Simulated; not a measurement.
This is a single-point calculation with a PAW code on a 10-atom cell of SrTiO3 (I4/mcm) from a materials database; the level of theory is PBE0. The geometry is the r2SCAN minimum.

Input (YAML):
```yaml
crystal:
  lattice:
    - [-2.7589050186, 2.7589050186, 3.9136137928]
    - [2.7589050186, -2.7589050186, 3.9136137928]
    - [2.7589050186, 2.7589050186, -3.9136137928]
  atoms:
    - { symbol: Sr, position: [0.75, 0.25, 0.5] }
    - { symbol: Sr, position: [0.25, 0.75, 0.5] }
    - { symbol: Ti, position: [0.0, 0.0, 0.0] }
    - { symbol: Ti, position: [0.5, 0.5, 0.0] }
    - { symbol: O, position: [0.7669008901, 0.2669008901, 0.0338017802] }
    - { symbol: O, position: [0.2669008901, 0.2330991099, 0.5] }
    - { symbol: O, position: [0.7330991099, 0.7669008901, 0.5] }
    - { symbol: O, position: [0.2330991099, 0.7330991099, 0.9661982198] }
    - { symbol: O, position: [0.75, 0.75, 0.0] }
    - { symbol: O, position: [0.25, 0.25, 0.0] }
kpoints:
  mp_grid: { grid: [4, 4, 4] }
  band_path:
    path:
      - [0.0, 0.0, 0.0]
      - [0.0, 0.0, 0.5]
      - [0.25, 0.25, 0.25]
      - [0.0, 0.5, 0.0]
      - [0.5, 0.5, -0.5]
      - [0.3742388936, 0.6257611064, -0.3742388936]
      - [-0.3742388936, 0.3742388936, 0.3742388936]
      - [-0.2484777872, 0.2484777872, 0.5]
      - [0.5, 0.5, -0.2484777872]
      - [-0.005208, 0.005208, 0.0]
    npoints: 1
hamiltonian:
  xc: pbe0
scf:
  occupations: { method: fixed }
  n_extra_bands: 6
output:
  forces: true
  stress: true
  eigenvalues: true
```

It took 92 s on 1 × NVIDIA H100 80GB HBM3 with 2 threads of AMD EPYC 7R13 Processor (Zen 3), with other jobs on the host, load about 1.4 per core; peak host memory 2.5 GiB.

The log, with set-up remarks and timings taken out:
```
scf.n_extra_bands = 6 over 40 filled bands (N_el = 80.0): the run solves 46 bands
Functional definition: PBE0
Crystal: 10 atoms, lattice volume = 119.155 Å³
Basis set: ecut = 420 eV, 2285 PW (Γ)
Symmetry: 16 space group operations
Space group: I4/mcm (ITA 140)
k-points: 13 of 64
Exchange kernel: α = 0.2500, full range, Wigner–Seitz truncation, v(0) = 13430.9395 eV·Å³, q-mesh 4×4×4
hybrid outer 1: dexx = +8.823e-2 eV, tail = 1.87e-4 eV
hybrid outer 2: dexx = +8.863e-6 eV, tail = 9.08e-8 eV, Δε = 4.95e-3 eV, ΔF = 7.30e-4 eV/Å
hybrid outer 3: dexx = +9.168e-9 eV, tail = 6.11e-9 eV, Δε = 1.70e-4 eV, ΔF = 1.17e-5 eV/Å
Free energy (F): -15513.045065 eV
Fermi energy:    8.509735 eV
--- Forces (eV/Å), atoms counted from 1 ---
  atom   1  Sr      0.00000      0.00000      0.00000
  atom   2  Sr      0.00000      0.00000      0.00000
  atom   3  Ti      0.00000      0.00000      0.00000
  atom   4  Ti      0.00000      0.00000      0.00000
  atom   5  O     -0.01319    -0.01319      0.00000
  atom   6  O       0.01319    -0.01319      0.00000
  atom   7  O     -0.01319      0.01319      0.00000
  atom   8  O       0.01319      0.01319      0.00000
  atom   9  O       0.00000      0.00000      0.00000
  atom  10  O       0.00000      0.00000      0.00000
--- Stress (GPa, compression-positive) ---
       -1.903083       0.000000       0.000000
        0.000000      -1.903083       0.000000
        0.000000       0.000000      -1.945758
  P = ⅓ Tr σ = -1.9173 GPa (-19.173 kbar)
```

The file bands.tsv (bands near the Fermi energy, numbered from 0, rounded):
```tsv
# k_distance	band_35	band_36	band_37	band_38	band_39	band_40	band_41	band_42	band_43
# fermi_ev = 8.509735
# [0, 0, 0] at k_distance = 0.000000
# [0, 0, 0.5] at k_distance = 0.805190
# [0.25, 0.25, 0.25] at k_distance = 1.206557
# [0, 0.5, 0] at k_distance = 1.775912
# [0.5, 0.5, -0.5] at k_distance = 2.472518
# [0.3742388936, 0.6257611064, -0.3742388936] at k_distance = 2.758929
# [-0.3742388936, 0.3742388936, 0.3742388936] at k_distance = 3.741076
# [-0.2484777872, 0.2484777872, 0.5] at k_distance = 4.027487
# [0.5, 0.5, -0.2484777872] at k_distance = 5.009633
# [-0.005208, 0.005208, 0] at k_distance = 5.908808
# levels_relative_to = fermi_ev
0.000	-0.320	-0.320	-0.075	0.000	0.000	4.132	4.132	4.144	6.435
0.805	-1.657	-1.585	-0.746	-0.742	-0.066	4.301	6.179	6.211	6.225
1.207	-1.531	-1.393	-1.393	-0.651	-0.651	5.332	5.332	6.217	6.217
1.776	-1.021	-0.865	-0.865	-0.641	-0.641	5.773	5.773	5.819	5.819
2.473	-1.638	-1.638	-0.715	-0.715	-0.083	4.320	6.154	6.154	6.340
2.759	-1.551	-1.489	-1.263	-0.999	-0.302	4.906	5.926	5.992	6.295
3.741	-1.551	-1.489	-1.263	-0.999	-0.302	4.906	5.926	5.992	6.295
4.027	-1.486	-1.393	-1.383	-0.642	-0.631	5.319	5.357	6.208	6.251
5.010	-1.486	-1.393	-1.383	-0.642	-0.631	5.319	5.357	6.208	6.251
5.909	-0.321	-0.320	-0.075	0.000	0.000	4.132	4.133	4.145	6.436
```
In order the rows are Γ, X, P, N, M, S, S₀, R, G, Γ–X (0.01).

The PBE0 gap is direct at Γ: 4.13 eV. The gap is the least over the mesh and the extra points. At this geometry PBE0 finds -1.9 GPa, compression counted positive: its own equilibrium volume is smaller. The stress of a hybrid is loosely converged here.

The values are computed, spin-unpolarised, and not measurements.

The meshes of the hybrids are coarse, so their gaps aren't converged to the digits shown.
